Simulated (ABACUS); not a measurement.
# Bi (Im-3m) in ABACUS: settings compared, part 2 of 2

ABACUS 3.10.1.

**5. Single point, LDA**

INPUT

```
INPUT_PARAMETERS
suffix              Bi
calculation         scf
basis_type          lcao
pseudo_dir          ./
orbital_dir         ./
symmetry            1
dft_functional      pz
ecutwfc             100
pseudo_rcut         10
nspin               1
nbands              18
ks_solver           genelpa
smearing_method     fd
smearing_sigma      0.00367493
scf_thr             1e-07
scf_nmax            100
mixing_type         broyden
mixing_beta         0.7
cal_force           1
cal_stress          1
out_mul             1
out_chg             1
```

STRU

```
ATOMIC_SPECIES
Bi 208.9804 Bi.upf

NUMERICAL_ORBITAL
Bi_confined-atom_8au_2s2p2d.orb

LATTICE_CONSTANT
1.8897261246

LATTICE_VECTORS
-1.9814305318 1.9814305318 1.9814305318
1.9814305318 -1.9814305318 1.9814305318
1.9814305318 1.9814305318 -1.9814305318

ATOMIC_POSITIONS
Direct

Bi
0.0
1
0.0000000000 0.0000000000 0.0000000000 1 1 1
```

KPT

```
K_POINTS
0
Gamma
8 8 8 0 0 0
```

Potentials or basis: PseudoDojo NC SR 0.4.1 LDA standard, DZP LCAO (the cutoffs set its grid).

On the command line:

```bash
OMP_NUM_THREADS=1 mpirun -np 4 abacus > log
```

running log:

```text
ABACUS v3.10.1

               Atomic-orbital Based Ab-initio Computation at UStc

 ------------------------------------------------------------------------------------

 READING GENERAL INFORMATION
                           global_out_dir = OUT.Bi/
                           global_in_card = INPUT
                               pseudo_dir = ./
                              orbital_dir = ./
                                    DSIZE = 4
                                    GSIZE = 1

 READING UNITCELL INFORMATION
                                    ntype = 1
                  lattice constant (Bohr) = 1.88973
              lattice constant (Angstrom) = 1

 READING ATOM TYPE 1
[... 312 lines left out ...]
       2       -11.2397     0.00390625
       3       -11.2397     0.00390625
       4       -11.1040     0.00390625
       5       -11.1040     0.00390625
       6       -1.99915     0.00390625
[... 98 lines left out ...]
       5       -11.1074      0.0937500
       6       -1.16822      0.0937500
[... 10 lines left out ...]
      17        52.4587        0.00000
      18        83.3171        0.00000

[... levels at 23 further k points ...]

 correction force for each atom along direction 1 is 3.64049e-15
 correction force for each atom along direction 2 is -1.65564e-14
 correction force for each atom along direction 3 is 3.55897e-14
------------------------------------------------------------------------------------------
 TOTAL-FORCE (eV/Angstrom)
------------------------------------------------------------------------------------------
                       Bi1         0.0000000000         0.0000000000         0.0000000000
------------------------------------------------------------------------------------------

----------------------------------------------------------------
 TOTAL-STRESS (KBAR)
----------------------------------------------------------------
       -17.3865962212         0.0000000000         0.0000000000
         0.0000000000       -17.3865962212         0.0000000000
         0.0000000000        -0.0000000000       -17.3865962212
----------------------------------------------------------------
 TOTAL-PRESSURE: -17.386596 KBAR

 --------------------------------------------
 !FINAL_ETOT_IS -2228.6856933291378482 eV
 --------------------------------------------
```

mulliken.txt:

```text
 0
CALCULATE THE MULLIkEN ANALYSIS FOR EACH ATOM
 Total charge:	15
Decomposed Mulliken populations
0                             Zeta of Bi              Spin 1
s                                      0              1.9975
s                                      1              0.0187
SUM OVER M+Zeta                                       2.0162

pz                                     0              0.9343
px                                     0              0.9831
py                                     0              0.9673
SUM OVER M                                            2.8847
pz                                     1             -0.0225
px                                     1             -0.0368
py                                     1             -0.0170
SUM OVER M                                           -0.0764
SUM OVER M+Zeta                                       2.8083

dz^2                                   0              2.0014
dxz                                    0              2.0024
dyz                                    0              2.0014
dx^2-y^2                               0              2.0015
dxy                                    0              2.0034
SUM OVER M                                           10.0101
dz^2                                   1              0.0287
dxz                                    1              0.0346
dyz                                    1              0.0213
dx^2-y^2                               1              0.0259
dxy                                    1              0.0550
SUM OVER M                                            0.1655
SUM OVER M+Zeta                                      10.1755

SUM OVER M+Zeta+L                                    15.0000

Total Charge on atom:                 Bi             15.0000
```

Results:

```
Free energy            : -2228.6857 eV
Pressure               : -1.7 GPa
Band gap on the k mesh : none (metal or under the smearing width)
```

Caveat: the atomic orbitals were generated for these runs and aren't a published set; spin-orbit coupling is left out, which moves the levels of the heavy elements; the basis of atomic orbitals isn't converged, which shifts pressures, moduli and gaps.

**6. The runs side by side**

| level | potentials or basis | cell | k mesh | radial cutoff of the potentials (pseudo_rcut) | mesh quality | gap on the mesh (eV) | pressure (GPa) |
| --- | --- | --- | --- | --- | --- | --- | --- |
| PBE | PseudoDojo NC SR 0.4.1 PBE standard, DZP LCAO (the cutoffs set its grid) | cell strained by +0.03 along c | 6 × 6 × 6 | 7 bohr | coarse | none | 1.0 |
| PBE | PseudoDojo NC SR 0.4.1 PBE standard, DZP LCAO (the cutoffs set its grid) | cell strained by +0.06 along c | 6 × 6 × 6 | 7 bohr | coarse | none | -0.5 |
| LDA | PseudoDojo NC SR 0.4.1 LDA standard, DZP LCAO (the cutoffs set its grid) | as given | 8 × 8 × 8 | 10 bohr | not flagged | none | -1.7 |

Alike in all rows: task single point; no spin polarisation; cutoff (eV) 1361; smearing fermi-dirac 0.05 eV.

Caveats: some runs use coarse meshes; the atomic orbitals were generated for these runs and aren't a published set; spin-orbit coupling is left out, which moves the levels of the heavy elements; the basis of atomic orbitals isn't converged, which shifts pressures, moduli and gaps.

Total energies depend on the potentials used, so only differences within one code and one set of settings carry meaning.
